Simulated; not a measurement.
# Electrostatic potentials at the O nuclei in RbLuS2O8

Cell: a Materials Project structure (computed, not necessarily an observed phase), taken as it stands.

Space group P2/c (No. 13); a = 8.9052, b = 5.1168, c = 7.7148 Å, β = 95.28°.

```csv
site,Wyckoff,site symmetry,x,y,z
Rb,2f,2,0.5000,0.1886,0.7500
Lu,2e,2,0.0000,0.8954,0.2500
S,4g,1,0.7890,0.3210,0.3449
O9,4g,1,0.1703,0.4070,0.7007
O10,4g,1,0.6463,0.6828,0.9227
O11,4g,1,0.0809,0.2041,0.0379
O14,4g,1,0.2142,0.1486,0.3124
```

One atom of each set is listed.

Method: Kohn–Sham DFT, PBE, plane waves and PAW, scalar-relativistic, 420 eV cutoff, Γ-centred 3×5×3 k-points, Fermi–Dirac smearing 0.02 eV.

The potential at a nucleus is that of all electrons and the other nuclei. A higher potential binds the core electrons more strongly, so differences between sites of one element are the initial-state part of core-level shifts.

Question: Rank the O sites by the potential at the nucleus, lowest first, and give each against the lowest.
A. O14: 1 S at 1.50 Å; also 1 Lu at 2.32 Å, 1 Rb at 3.15 Å
B. O10: 1 S at 1.45 Å; also 3 Rb at 3.02–3.14 Å
C. O11: 1 S at 1.52 Å; also 2 Lu at 2.33–2.43 Å
D. O9: 1 S at 1.49 Å, 1 Lu at 2.22 Å, angle 151°; also 1 Rb at 3.13 Å

Answer: B (0.00 V), A (0.14 V), D (0.41 V), C (0.54 V).

The largest force is 0.3 eV/Å, so the atoms aren't at the calculated equilibrium and relaxing them would move these values.

Time and hardware: the run behind this (24 atoms in its input) took 78 s of wall time on one thread of Arm Neoverse V2. The command was `dft run input.yaml --threads 1 --pin off --max-ram 2560MiB --backend cpu --events-out ev --progress --plain --runs-dir out`. The host was shared, so the time is rough. The program was a development build.
